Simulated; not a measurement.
**BP (F-43m), a vibration from a frozen displacement**

Theory: DFT PBE, scalar-relativistic, plane waves, PAW. Settings: plane waves to 420 eV, k-mesh 10×10×10 (Γ-centred), Gaussian smearing 0.05 eV. No spin polarisation. Energies are free energies at this smearing, counted from the undisturbed cell; pressure is positive in compression.

Reference structure (relaxed at this level):

```
B P
1.0
     0.00000    2.27415    2.27415
     2.27415    0.00000    2.27415
     2.27415    2.27415    0.00000
B P
1 1
Direct
  0.00000 0.00000 0.00000
  0.75000 0.75000 0.75000
```

Every P atom is moved by x along the Cartesian unit vector (0.577, -0.577, -0.577); the cell and all other atoms stay fixed. The cell's volume is 23.52 Å³; the moved atoms weigh 30.974 u together and the others 10.810 u.

```
  x (Å)  ΔE (meV/cell) total force on the moved atoms along the move (eV/Å) pressure (GPa)
-0.2000         292.33                                                2.4896          2.4780
-0.1500         176.30                                                2.1072          1.5261
-0.1000          83.72                                                1.5710          0.7510
-0.0500          22.23                                                0.8631          0.2139
 0.0000           0.00                                                0.0000          0.0150
 0.0500          24.91                                               -1.0236          0.2473
 0.1000         105.18                                               -2.2165          1.0174
 0.1500         249.57                                               -3.5905          2.4436
 0.1750         348.73                                               -4.3506          3.4442
 0.2000         467.35                                               -5.1381          4.6304
```

**Question.** What frequency belongs to this motion?

**Answer.** The force constant is k = −dF/dx = 18.867 eV/Å², from the parabola through x = -0.0500, 0 and 0.0500. In every cell the moved atoms swing against the rest, so the mass is μ = m₁m₂/(m₁ + m₂) = 8.013 u, and ν̃ = 521.5 cm⁻¹ × √(|k|/μ) = 800 cm⁻¹. To first order in x, and within 1 %, the force on every atom lies along the move and, within each of the two groups, in proportion to the atom's mass, so this is itself a mode at the zone centre of this cell, taken without macroscopic field (the transverse frequency in a polar insulator).

**Question.** How far does the harmonic law reach?

**Answer.** At x = -0.200 Å, kx²/2 = 377.34 meV against the computed 292.33 meV (-22.5 %): the well softens in this direction at large amplitude.

The gap closes along the scan, which can put kinks into the curve.

Cost: 10 runs of about 0.39 core-minutes in all, on Arm Neoverse V2 (shared hosts).